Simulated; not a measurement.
# Screening insulators for a gate stack

Plane-wave DFT, PBE, scalar-relativistic PAW potentials, cutoff 420 eV, no spin-orbit coupling; no spin polarisation. Relaxed crystals; ε∞, Born charges and zone-centre modes by linear response, the static permittivity ε0 as ε∞ plus the sum over polar modes (harmonic, 0 K, means of the diagonal; stability checked at Γ only), gaps on the k mesh. A strong mode gives over 5 % of ε0 − ε∞. A star marks a structure that wasn't matched here to a measured phase, so it may never have been made and needn't be stable; unstarred phases aren't always the most stable ones.

```tsv
crystal	k mesh	gap (eV)	ε∞	largest Born charge (e)	lowest strong polar mode (cm⁻¹)	ε0
Al₂O₃ (R-3c)	6×6×6	5.85	3.27	2.99	373	11.0
BN (F-43m)	12×12×12	4.46	4.61	1.91	1026	7.0
Si₂N₂O (Cmc2_1)	6×6×6	4.91	3.38	3.34	353	6.3
Al₃GaN₄ (P-43m)*	6×6×6	3.30	4.93	2.57	511	9.1
```

The lattice part ε0 − ε∞ is a sum over polar modes of terms that go as (mode charge)²/(Mω² V), with M the moving mass and V the cell volume. Mω² is the mode's spring constant, so weak springs, large Born charges and dense packing raise it. It is largest in Al₂O₃ (R-3c) (7.7), although Si₂N₂O (Cmc2_1) has the lowest strong polar mode: the modes near it give only 9 % of that crystal's lattice part, and charges and cell volume count as much as frequency.

Task: How thick may each film be at an equivalent oxide thickness of 1 nm, and which holds back direct tunnelling best?

Result: A film of permittivity κ = ε0 and thickness t has the capacitance of SiO₂ (κ = 3.9) of thickness t × 3.9/κ, so t = κ/3.9 nm: Al₂O₃ (R-3c) 2.8 nm, BN (F-43m) 1.8 nm, Si₂N₂O (Cmc2_1) 1.6 nm, Al₃GaN₄ (P-43m)* 2.3 nm. The tunnelling current falls as exp(−2t√(2m*Φ)/ħ), so at fixed capacitance the exponent goes as κ√(m*Φ). Band offsets and tunnelling masses weren't computed; with a barrier in proportion to the gap and equal masses the measure is κ√E_g: Al₂O₃ (R-3c) 27, Al₃GaN₄ (P-43m)* 17, BN (F-43m) 15, Si₂N₂O (Cmc2_1) 14. By it Al₂O₃ (R-3c) leads, with the highest κ too. A real choice also needs offsets of over 1 eV to both bands of the channel, stability against it, and few traps; Kohn–Sham gaps are too small and ε∞ somewhat too large, and films are often amorphous or of another phase.

Cost: about 26 core-minutes for the runs cited, on Intel Xeon 6975P-C (Granite Rapids), Intel Xeon Platinum 8259CL (Skylake/Cascade Lake), AMD EPYC (Zen 3) and other processors (shared hosts).